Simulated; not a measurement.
Runs of the program on ZrTiN2. The structure is tetragonal, space group P4/mmm (No. 123). Conventional cell: a = 3.159 Å, b = 3.159 Å, c = 4.460 Å, α = 90.00°, β = 90.00°, γ = 90.00°. Zr (site symmetry 4/mmm) has 6 N at 2.23 Å as nearest neighbours. Around Ti (site symmetry 4/mmm) lie 6 N at 2.23 Å. N (site symmetry 4/mmm) has 2 Ti at 2.23 Å and 4 Zr at 2.23 Å as nearest neighbours. N (site symmetry 4/mmm) has 2 Zr at 2.23 Å and 4 Ti at 2.23 Å as nearest neighbours. The cell comes from a database or a generator and needn't be the stable form of this composition.

```tsv
task	level	U	cell	k mesh	cutoff (eV)	share of exact exchange	hubbard projectors	double counting	mesh quality	gap on the mesh (eV)	pressure (GPa)	relaxed volume (Å³/atom)
single point	r2SCAN0 form with a typed share of exact exchange	-	as given	5 × 5 × 4	500	0.1	-	-	coarse	none	(b)	-
single point	PBE	-	as given	6 × 6 × 5	420	-	-	-	not flagged	none	(a)	-
single point	r2SCAN0	-	as given	5 × 5 × 4	500	0.25	-	-	coarse	none	-10.2	-
relaxation of cell and atoms	LDA+U	Ti d U = 2 eV, Zr d U = 2 eV	relaxed	6 × 6 × 5	420	-	ortho-atomic (the default)	fll (the default)	not flagged	none	0.0	10.57
single point	r2SCAN0 form with a typed share of exact exchange	-	as given	5 × 5 × 4	500	0.15	-	-	coarse	none	-8.2	-
single point	r2SCAN0 form with a typed share of exact exchange	-	as given	5 × 5 × 4	500	0.35	-	-	coarse	none	-12.2	-
single point	r2SCAN0 form with a typed share of exact exchange	-	as given	5 × 5 × 4	500	0.5	-	-	coarse	none	-15.0	-
relaxation of cell and atoms	LDA	-	relaxed	6 × 6 × 5	420	-	-	-	not flagged	none	0.0	10.47
```

Alike in all rows: potentials or basis built-in PAW; no spin polarisation; smearing fermi-dirac 0.05 eV.

**Question.** Estimate the missing entries.

**Answer.** (a) -2.7; (b) -7.1.

Caveats: some runs use coarse meshes; the PAW data sets come from PBE, with cores solved anew for the run's functional, which leaves a small shift of forces and pressure (some runs); the thresholds are loose for stress (some runs); the plane-wave basis is chosen anew once the cell has moved, so the energies of steps on either side of that aren't comparable (some runs); U without spin polarisation on a metal has little footing (some runs).

A k mesh can miss the band edges, and the runs leave out spin-orbit coupling on Zr.

A gap of «none» marks a metal or a gap under the smearing width.

Time and hardware: 8 timed runs behind this (inputs of 4 atoms) needed 0.87 to 95 s of wall time each (median 36 s), on 2 threads of Arm Neoverse V2. Among them: PBE single point, 0.87 s; LDA cell relaxation, 7.4 s; LDA+U cell relaxation, 11 s; r2SCAN0 single point, 34 s. Launch command: `dft run input.yaml --threads 2 --pin off --max-ram 5632MiB --backend cpu --events-out ev --progress --plain --runs-dir out`. The times give a sense of scale, and aren't a controlled comparison. The hosts were shared with other jobs. The program was a development build.
